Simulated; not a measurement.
# Al$_{2}$O$_{3}$: symmetry broken, then relaxed

Method: DFT LDA, scalar-relativistic, plane waves, PAW. The runs took a 420 eV cutoff, a Γ-centred 6×6×6 mesh and Gaussian smearing (0.05 eV). No spin polarisation. Energies are free energies at this smearing, counted from the undisturbed cell; pressure is positive in compression.

Zero of the scan (relaxed at this level; this form isn't the usual structure):

```
Al O
1.0
     4.33002   -2.84511    0.03070
     4.33002    2.84511    0.03070
    -2.10523    0.00000    4.58901
Al O
4 6
Direct
  0.07330 0.25662 0.58063
  0.92670 0.74338 0.41937
  0.25662 0.07330 0.08063
  0.74338 0.92670 0.91937
  0.17676 0.39511 0.34936
  0.04240 0.95760 0.25000
  0.60489 0.82324 0.15064
  0.82324 0.60489 0.65064
  0.95760 0.04240 0.75000
  0.39511 0.17676 0.84936
```

The atoms are displaced (Å, in the unstrained cell):

```tsv
atom	ux	uy	uz
Al1	-0.053	-0.025	0.046
Al2	0.059	0.004	-0.025
Al3	-0.076	0.019	-0.046
Al4	-0.002	0.042	-0.036
O5	0.020	-0.006	0.006
O6	0.100	-0.045	-0.068
O7	-0.013	-0.050	-0.048
O8	-0.002	-0.043	0.072
O9	-0.045	0.080	0.007
O10	0.013	0.025	0.090
```

The cell is strained by (0.0357, -0.0204, 0.0440, 0.0182, 0.0085, 0.0047) (xx, yy, zz, yz, xz, xy; engineering shear). Cell and atoms are then relaxed.

Task: Does the relaxation return to the undisturbed structure?

Result: Yes (up to a choice of domain or origin): same space group and volume, and an energy 0.0 meV/atom from it. The disturbance itself cost 96.6 meV/atom. The final space group reads C2/c (tolerance 0.05 Å) and the volume changes by 0.01 %.

Final structure:

```
Al O
1.0
     4.33081   -2.84322    0.03191
     4.33131    2.84400    0.03257
    -2.10410    0.00034    4.59020
Al O
4 6
Direct
  0.07328 0.25655 0.58052
  0.92673 0.74346 0.41947
  0.25654 0.07334 0.08057
  0.74346 0.92666 0.91943
  0.17679 0.39501 0.34931
  0.04231 0.95773 0.25003
  0.60498 0.82313 0.15062
  0.82321 0.60498 0.65069
  0.95769 0.04227 0.74998
  0.39502 0.17687 0.84938
```

The relaxation, step by step (energy from the first step; small jumps at an unchanged geometry come where the plane waves are selected anew for the new cell):

```csv
step,ΔE (meV/atom),largest force component (eV/Å),pressure (GPa)
1,0.0,2.285,-9.27
2,-64.6,1.237,-5.83
3,-97.6,0.079,-1.06
4,-96.8,0.142,1.89
5,-98.5,0.008,-0.05
6,-98.5,0.003,-0.02
7,-96.5,0.003,-0.37
8,-96.9,0.003,0.00
9,-96.6,0.003,-0.03
```

Frames along the relaxation (Å, eV/Å):

```xyz
10
Lattice="4.478 -2.777 0.025 4.491 2.798 0.076 -2.161 0.037 4.782" Properties=species:S:1:pos:R:3:forces:R:3 pbc="T T T" step=1
Al    0.172    0.511    2.846    1.365    0.181   -0.875
Al    6.643   -0.474    2.060   -1.052   -0.176    0.084
Al    1.225   -0.487    0.349    1.154    0.141    1.515
Al    5.502    0.603    4.449   -0.119   -2.285    0.684
O     1.831    0.621    1.712   -1.040   -0.696   -0.247
O     4.054    2.526    1.199   -1.675    0.938    1.206
O     6.066    0.580    0.748    0.880    0.102    0.403
O     4.996   -0.611    3.253    1.004    0.963   -0.338
O     2.811   -2.434    3.621    0.883   -0.975   -1.187
O     0.742   -0.546    4.180   -1.401    1.807   -1.244
10
Lattice="4.372 -2.756 0.025 4.448 2.878 0.072 -2.125 0.010 4.693" Properties=species:S:1:pos:R:3:forces:R:3 pbc="T T T" step=2
Al    0.210    0.565    2.771    0.356   -0.517   -0.328
Al    6.497   -0.446    2.018   -0.192    0.452    0.331
Al    1.202   -0.484    0.387    1.074   -0.063    0.484
Al    5.415    0.663    4.357   -0.041   -1.237    0.676
O     1.832    0.626    1.685   -1.069   -0.493   -0.143
O     3.971    2.634    1.217   -0.667    0.598    0.517
O     5.974    0.664    0.751    0.432    0.216    0.097
O     4.900   -0.530    3.170    0.777    0.474   -0.488
O     2.768   -2.489    3.525   -0.020   -0.411   -0.477
O     0.703   -0.546    4.071   -0.649    0.980   -0.669
10
Lattice="4.383 -2.838 0.036 4.371 2.818 0.024 -2.129 -0.006 4.609" Properties=species:S:1:pos:R:3:forces:R:3 pbc="T T T" step=3
Al    0.200    0.514    2.686    0.059   -0.048   -0.023
Al    6.423   -0.540    1.985   -0.041    0.058   -0.001
Al    1.267   -0.529    0.381    0.022    0.048   -0.039
Al    5.357    0.504    4.290   -0.018   -0.027    0.012
O     1.751    0.596    1.638   -0.066   -0.017   -0.012
O     3.837    2.581    1.173   -0.002    0.018    0.008
O     5.936    0.589    0.728    0.077   -0.014    0.031
O     4.874   -0.621    3.032    0.060    0.005    0.022
O     2.790   -2.607    3.493   -0.012   -0.023    0.025
O     0.689   -0.614    3.942   -0.079   -0.001   -0.022
10
Lattice="4.308 -2.828 0.052 4.326 2.858 0.085 -2.058 0.020 4.588" Properties=species:S:1:pos:R:3:forces:R:3 pbc="T T T" step=4
Al    0.231    0.530    2.672   -0.084    0.116   -0.076
Al    6.346   -0.479    2.052    0.066   -0.121    0.089
Al    1.260   -0.495    0.378   -0.016   -0.142    0.024
Al    5.314    0.547    4.345    0.017    0.100    0.004
O     1.740    0.667    1.596    0.088    0.000    0.095
O     3.813    2.632    1.233    0.033   -0.078    0.067
O     5.864    0.671    0.834   -0.134    0.040   -0.127
O     4.837   -0.618    3.130   -0.083    0.013   -0.109
O     2.761   -2.581    3.492   -0.026    0.081   -0.084
O     0.710   -0.622    3.890    0.140   -0.011    0.115
10
Lattice="4.347 -2.834 0.042 4.349 2.836 0.046 -2.100 0.003 4.603" Properties=species:S:1:pos:R:3:forces:R:3 pbc="T T T" step=5
Al    0.212    0.521    2.682   -0.008   -0.005   -0.003
Al    6.384   -0.516    2.008    0.008    0.006    0.001
Al    1.263   -0.518    0.381   -0.006    0.004    0.002
Al    5.333    0.523    4.310    0.005   -0.006   -0.002
O     1.746    0.620    1.626   -0.002    0.003    0.007
O     3.824    2.601    1.197    0.002   -0.002    0.005
O     5.899    0.619    0.762   -0.001    0.001    0.001
O     4.850   -0.614    3.064    0.002   -0.004   -0.007
O     2.772   -2.595    3.493   -0.003    0.001   -0.003
O     0.697   -0.614    3.929    0.003    0.000   -0.002
10
Lattice="4.345 -2.835 0.039 4.347 2.838 0.043 -2.102 0.002 4.602" Properties=species:S:1:pos:R:3:forces:R:3 pbc="T T T" step=6
Al    0.211    0.521    2.681    0.000    0.000    0.001
Al    6.379   -0.516    2.003    0.000    0.000   -0.001
Al    1.262   -0.518    0.381    0.000    0.000    0.001
Al    5.328    0.523    4.304    0.000    0.000   -0.001
O     1.745    0.620    1.626    0.001    0.000    0.000
O     3.822    2.601    1.194    0.000   -0.003    0.001
O     5.895    0.620    0.757   -0.001    0.000    0.000
O     4.845   -0.615    3.058   -0.001    0.000    0.000
O     2.768   -2.596    3.490    0.000    0.003    0.000
O     0.695   -0.615    3.927    0.001    0.000    0.000
10
Lattice="4.345 -2.835 0.039 4.347 2.838 0.043 -2.102 0.002 4.602" Properties=species:S:1:pos:R:3:forces:R:3 pbc="T T T" step=7
Al    0.211    0.521    2.681    0.000   -0.001    0.000
Al    6.379   -0.516    2.003    0.000    0.000    0.000
Al    1.262   -0.518    0.381    0.000    0.002    0.001
Al    5.328    0.523    4.304    0.000   -0.001   -0.001
O     1.745    0.620    1.626    0.000   -0.001    0.000
O     3.822    2.601    1.194    0.000   -0.003    0.000
O     5.895    0.620    0.757    0.000   -0.001    0.000
O     4.845   -0.615    3.058    0.000    0.001    0.000
O     2.768   -2.596    3.490    0.000    0.003    0.000
O     0.695   -0.615    3.927    0.000    0.001    0.000
10
Lattice="4.331 -2.843 0.032 4.331 2.844 0.033 -2.104 0.000 4.590" Properties=species:S:1:pos:R:3:forces:R:3 pbc="T T T" step=8
Al    0.207    0.521    2.675   -0.003    0.002    0.001
Al    6.351   -0.520    1.979    0.002   -0.003   -0.001
Al    1.259   -0.521    0.380   -0.003   -0.003    0.001
Al    5.299    0.522    4.274    0.003    0.002    0.000
O     1.742    0.621    1.622    0.002   -0.001   -0.001
O     3.805    2.604    1.180   -0.001   -0.003    0.000
O     5.868    0.621    0.738   -0.001    0.000    0.003
O     4.816   -0.620    3.033   -0.002    0.001    0.001
O     2.753   -2.602    3.475    0.001    0.003   -0.001
O     0.690   -0.620    3.917    0.001    0.001   -0.003
10
Lattice="4.331 -2.843 0.032 4.331 2.844 0.033 -2.104 0.000 4.590" Properties=species:S:1:pos:R:3:forces:R:3 pbc="T T T" step=9
Al    0.207    0.521    2.675   -0.003    0.002    0.001
Al    6.351   -0.520    1.979    0.002   -0.002   -0.002
Al    1.259   -0.521    0.380   -0.003   -0.002    0.001
Al    5.299    0.522    4.274    0.003    0.002    0.000
O     1.742    0.621    1.622    0.002   -0.001   -0.001
O     3.805    2.604    1.180   -0.001   -0.003    0.000
O     5.868    0.621    0.738   -0.001    0.000    0.003
O     4.816   -0.620    3.033   -0.001    0.001    0.001
O     2.753   -2.602    3.475    0.001    0.003   -0.001
O     0.690   -0.620    3.917    0.001    0.001   -0.003
```

Cost: 3 runs of about 3.6 core-minutes in all, on Intel Xeon 6975P-C (Granite Rapids) (shared hosts).